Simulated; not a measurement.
**Alloying Tl with Pb**

Theory: DFT PBE+D3(BJ), scalar-relativistic, plane waves, PAW. Settings: 420 eV cutoff, 9×9×6 k-mesh, Gaussian smearing of 0.10 eV, no spin polarisation.

Reference structure (relaxed):

```yaml
crystal:
  lattice:
    - [-3.92728, 3.92728, 0.00000]
    - [3.92728, 0.00000, -3.92728]
    - [-3.83745, -3.83745, -3.83745]
  atoms:
    - { symbol: Tl, position: [0.33333, 0.66667, 0.83333] }
    - { symbol: Tl, position: [0.66667, 0.33333, 0.66667] }
    - { symbol: Tl, position: [0.00000, 0.00000, 0.50000] }
    - { symbol: Tl, position: [0.33333, 0.66667, 0.33333] }
    - { symbol: Tl, position: [0.66667, 0.33333, 0.16667] }
    - { symbol: Tl, position: [0.00000, 0.00000, 0.00000] }
```

Pb takes some of the 6 Tl sites (atoms counted from 1 in the order above); cell and atoms are relaxed within the symmetry of each ordered start. The mixing energy is per mixed site over the two end members in this structure and cell, which needn't be the stable phases, so a gain doesn't show that the mixture is stable. These are small ordered cells, not random alloys.

Spin–orbit coupling is left out, which can shift energies with elements as heavy as these.

```
x(Pb) sites with Pb  ΔH_mix (meV/site) V (Å³/atom) excess V (%) space group
0.000           none                0.0        29.59          0.00   R-3m (166)
0.167              4               -5.5        29.67         -0.15  P-3m1 (164)
0.333            1 5                3.8        29.65         -0.60  P-3m1 (164)
0.500          3 4 5               -2.4        30.14          0.64  P-3m1 (164)
0.500          1 3 5               13.5        29.84         -0.37   R-3m (166)
0.833      1 2 4 5 6              -11.3        30.36          0.58  P-3m1 (164)
1.000            all                0.0        30.31          0.00   R-3m (166)
```

Cost: 7 of the runs behind this (PBE+D3(BJ) cell relaxation; inputs of 6 atoms) took 30 to 78 s of wall time each (median 41 s), on one thread (processor not recorded). The program was a development build.
